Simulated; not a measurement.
FePbO3:

```
Pb Fe O
1.0
     3.94754    0.00000    0.00000
     0.00000    3.94754    0.00000
     0.00000    0.00000    3.94754
Pb Fe O
1 1 3
Direct
  0.00000 0.00000 0.00000
  0.50000 0.50000 0.50000
  0.00000 0.50000 0.50000
  0.50000 0.00000 0.50000
  0.50000 0.50000 0.00000
```

Measurements of this composition are mostly on another form, of space group No. 63.

- Program: an electronic-structure code
- Task: relaxation of cell and atoms
- Functional: PBEsol
- Potentials or basis: built-in PAW
- Cutoff: 420 eV (not typed: the program's choice for these potentials)
- k mesh: 7 × 7 × 7
- Occupations: fermi-dirac, width 0.05 eV
- Spin: collinear spin, ferromagnetic start
- Starting moments: [0.0, 3.0, 0.0, 0.0, 0.0] μB

At the start: volume 12.30 Å³/atom.

Question: How do energy, volume and symmetry change on relaxing?

Answer: It ends after 8 steps and the volume is 11.08 Å³/atom (-9.9 %); space group Pm-3m (No. 221, to 0.05 Å); moment 3.23 μB per cell.

The path:
| step | energy change (eV) | largest force (eV/Å) | volume (Å³) |
| --- | --- | --- | --- |
| 1 | 0.0000 | 0.0000 | 61.51 |
| 2 | -0.2348 | 0.0000 | 57.30 |
| 3 | -0.2610 | 0.0000 | 55.87 |
| 4 | -0.2631 | 0.0000 | 55.52 |
| 5 | -0.2628 | 0.0000 | 55.60 |
| 6 | -0.2470 | 0.0000 | 55.60 |
| 7 | -0.2481 | 0.0000 | 55.42 |
| 8 | -0.2472 | 0.0000 | 55.42 |

Final structure:
```
CELL_PARAMETERS angstrom
3.81258 0.00000 0.00000
0.00000 3.81258 0.00000
0.00000 0.00000 3.81258
ATOMIC_POSITIONS crystal
Pb 0.00000 0.00000 0.00000
Fe 0.50000 0.50000 0.50000
O 0.00000 0.50000 0.50000
O 0.50000 0.00000 0.50000
O 0.50000 0.50000 0.00000
```

Caveat: the plane-wave basis is chosen anew once the cell has moved, so the energies of steps on either side of that aren't comparable; the pressure holds a Pulay correction of +0.8 GPa for the finite cutoff; a cell with one magnetic atom can't hold antiferromagnetic order, which such compounds often take; the PAW data sets come from PBE, with cores solved anew for the run's functional, which leaves a small shift of forces and pressure.

A run of the PBEsol cell relaxation behind this (5 atoms in its input) took 36 s on one thread of Intel Xeon at 2.3 GHz, with a peak memory of 0.43 GiB. The command was `dft run input.yaml --threads 1 --pin off --max-ram 3584MiB --backend cpu --events-out ev --progress --plain --runs-dir out`. The host was shared, and the program was a development build.
